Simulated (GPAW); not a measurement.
A run of GPAW 26.7.0 is set up as follows.

File run.py:

```python
import spglib
from ase import Atoms
from ase.dft.bandgap import bandgap
from ase.io import read, write
from ase.units import GPa
from gpaw import GPAW, PW

atoms = read('SiC.cif')
cell, positions, numbers = spglib.find_primitive(
    (atoms.cell[:], atoms.get_scaled_positions(), atoms.numbers), symprec=1e-4)
atoms = Atoms(numbers, cell=cell, scaled_positions=positions, pbc=True)

calc = GPAW(mode=PW(600),
            xc='MGGA_X_R2SCAN+MGGA_C_R2SCAN',
            kpts={'size': (8, 8, 8), 'gamma': True},
            occupations={'name': 'fermi-dirac', 'width': 0.05},
            nbands=11,
            convergence={'density': 1e-05, 'energy': 1e-05},
            maxiter=80,
            txt='gpaw.txt')
atoms.calc = calc
energy = atoms.get_potential_energy()
forces = atoms.get_forces()
stress = atoms.get_stress()
calc.write('gs.gpw')
write('result.traj', atoms)
print(f'Energy: {energy:.6f} eV')
print('Forces (eV/A):')
print(forces.round(4))
print('Stress (GPa):', (stress / GPa).round(3))
print('Fermi level:', round(calc.get_fermi_level(), 4), 'eV')
print(f'Gap: {bandgap(calc)[0]:.4f} eV, direct: {bandgap(calc, direct=True)[0]:.4f} eV')
```

The input SiC.cif:

```cif
data_SiC
_cell_length_a 4.35800000
_cell_length_b 4.35800000
_cell_length_c 4.35800000
_cell_angle_alpha 90.00000000
_cell_angle_beta 90.00000000
_cell_angle_gamma 90.00000000
_space_group_name_H-M_alt 'F-43m'
_space_group_name_Hall 'F -4 2 3'
_space_group_IT_number 216
loop_
_space_group_symop_operation_xyz
'x,y,z'
'y,-x,-z'
'-x,-y,z'
'-y,x,-z'
'x,-y,-z'
'y,x,z'
'-x,y,-z'
'-y,-x,z'
'z,x,y'
'-z,y,-x'
'z,-x,-y'
'-z,-y,x'
'-z,x,-y'
'z,y,x'
'-z,-x,y'
'z,-y,-x'
'y,z,x'
'-x,-z,y'
'-y,z,-x'
'x,-z,-y'
'-y,-z,x'
'x,z,y'
'y,-z,-x'
'-x,z,-y'
'x,y+1/2,z+1/2'
'y,-x+1/2,-z+1/2'
'-x,-y+1/2,z+1/2'
'-y,x+1/2,-z+1/2'
'x,-y+1/2,-z+1/2'
'y,x+1/2,z+1/2'
'-x,y+1/2,-z+1/2'
'-y,-x+1/2,z+1/2'
'z,x+1/2,y+1/2'
'-z,y+1/2,-x+1/2'
'z,-x+1/2,-y+1/2'
'-z,-y+1/2,x+1/2'
'-z,x+1/2,-y+1/2'
'z,y+1/2,x+1/2'
'-z,-x+1/2,y+1/2'
'z,-y+1/2,-x+1/2'
'y,z+1/2,x+1/2'
'-x,-z+1/2,y+1/2'
'-y,z+1/2,-x+1/2'
'x,-z+1/2,-y+1/2'
'-y,-z+1/2,x+1/2'
'x,z+1/2,y+1/2'
'y,-z+1/2,-x+1/2'
'-x,z+1/2,-y+1/2'
'x+1/2,y,z+1/2'
'y+1/2,-x,-z+1/2'
'-x+1/2,-y,z+1/2'
'-y+1/2,x,-z+1/2'
'x+1/2,-y,-z+1/2'
'y+1/2,x,z+1/2'
'-x+1/2,y,-z+1/2'
'-y+1/2,-x,z+1/2'
'z+1/2,x,y+1/2'
'-z+1/2,y,-x+1/2'
'z+1/2,-x,-y+1/2'
'-z+1/2,-y,x+1/2'
'-z+1/2,x,-y+1/2'
'z+1/2,y,x+1/2'
'-z+1/2,-x,y+1/2'
'z+1/2,-y,-x+1/2'
'y+1/2,z,x+1/2'
'-x+1/2,-z,y+1/2'
'-y+1/2,z,-x+1/2'
'x+1/2,-z,-y+1/2'
'-y+1/2,-z,x+1/2'
'x+1/2,z,y+1/2'
'y+1/2,-z,-x+1/2'
'-x+1/2,z,-y+1/2'
'x+1/2,y+1/2,z'
'y+1/2,-x+1/2,-z'
'-x+1/2,-y+1/2,z'
'-y+1/2,x+1/2,-z'
'x+1/2,-y+1/2,-z'
'y+1/2,x+1/2,z'
'-x+1/2,y+1/2,-z'
'-y+1/2,-x+1/2,z'
'z+1/2,x+1/2,y'
'-z+1/2,y+1/2,-x'
'z+1/2,-x+1/2,-y'
'-z+1/2,-y+1/2,x'
'-z+1/2,x+1/2,-y'
'z+1/2,y+1/2,x'
'-z+1/2,-x+1/2,y'
'z+1/2,-y+1/2,-x'
'y+1/2,z+1/2,x'
'-x+1/2,-z+1/2,y'
'-y+1/2,z+1/2,-x'
'x+1/2,-z+1/2,-y'
'-y+1/2,-z+1/2,x'
'x+1/2,z+1/2,y'
'y+1/2,-z+1/2,-x'
'-x+1/2,z+1/2,-y'
loop_
_atom_site_label
_atom_site_type_symbol
_atom_site_symmetry_multiplicity
_atom_site_Wyckoff_symbol
_atom_site_fract_x
_atom_site_fract_y
_atom_site_fract_z
_atom_site_occupancy
Si1 Si 4 a 0.0000000000 0.0000000000 0.0000000000 1
C1 C 4 c 0.2500000000 0.2500000000 0.2500000000 1
```

Potentials or basis: GPAW PAW data sets (gpaw-data 1.2.1), pw.

The run is started by

```sh
$ OMP_NUM_THREADS=1 python run.py
```

(1) Estimate the pressure.

(2) What does it give for the band gap on the k mesh?

Results:

(1) 1.2 GPa.

(2) 1.74 eV, indirect (least direct gap 5.08 eV).

Caveat: the cutoff is short for stress and forces, so pressures can be off by a GPa or more; the PAW data sets were made with another functional, which shifts forces and pressure a little.

**The experiment to reproduce.**

“Insight into the structural, elastic and electronic properties of a new orthorhombic 6O-SiC polytype”, 2020, pmc:7200658 quotes, for a bulk crystal of SiC: band gap 2.4 eV (indirect).

Measured gap of SiC: 2.4 eV (indirect; quoted in “Insight into the structural, elastic and electronic properties of a new orthorhombic 6O-SiC polytype”, 2020, pmc:7200658). This calculation gives 1.74 eV (-0.66 eV). The value is that of r2SCAN on a finite k mesh, which can miss the band edges, without temperature or zero-point motion.

Run time: the r2SCAN single point behind this (2 atoms in its input) took 14 s (wall time) on one thread of Arm Neoverse V2. The host was shared with other jobs, which can slow a run.
